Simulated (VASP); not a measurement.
Write the native input for VASP 6.6.1 that does the following.

- Task: single point
- Functional: PBEsol
- Potentials or basis: VASP PAW PBE potentials, release 64 (Ca_sv, F)
- Cutoff: 520 eV
- k mesh: 8 × 8 × 8
- Occupations: gaussian, width 0.05 eV
- Spin: no spin polarisation
- Dipole correction: no
- Further INCAR settings: ALGO = Normal; EDIFF = 1e-07; NBANDS = 19

The structure of CaF2 lies in POSCAR:

```
CaF2
1.0
    0.0000000000      2.9670845359      2.3143259380
    2.9670845359      0.0000000000      2.3143259380
    2.9670845359      2.9670845359      0.0000000000
Ca F
1 2
Direct
    0.0000000000      0.0000000000      0.0000000000
    0.2500000000      0.2500000000      0.2500000000
    0.7500000000      0.7500000000      0.7500000000
```

One way to write it, as run:

INCAR

```
  PREC = Accurate
  ENCUT = 520
  EDIFF = 1E-7
  ISMEAR = 0
  SIGMA = 0.05
  LREAL = False
  LASPH = True
  NELM = 80
  ALGO = Normal
  ISIF = 2
  LWAVE = False
  LCHARG = True
  GGA = PS
  LELF = True
  LVHAR = True
  NBANDS = 19
```

KPOINTS

```
Automatic mesh
0
Gamma
  8 8 8
```

Potentials or basis: VASP PAW PBE potentials, release 64 (Ca_sv, F).

Launch:

```bash
$ cat potpaw_PBE.64/Ca_sv/POTCAR potpaw_PBE.64/F/POTCAR > POTCAR
$ mpirun -np 1 vasp_std > vasp.out
```

It gave:

```json
{
 "Pressure": "-0.6 GPa",
 "Band gap on the k mesh": "4.92 eV, indirect (least direct gap 5.02 eV)"
}
```

Caveat: the PAW data sets were made with another functional, which shifts forces and pressure a little.

Wall time 37 s on 1 thread of Intel(R) Xeon(R) Platinum 8259CL CPU @ 2.50GHz (Skylake/Cascade Lake) (shared host), peak memory 0.19 GiB.
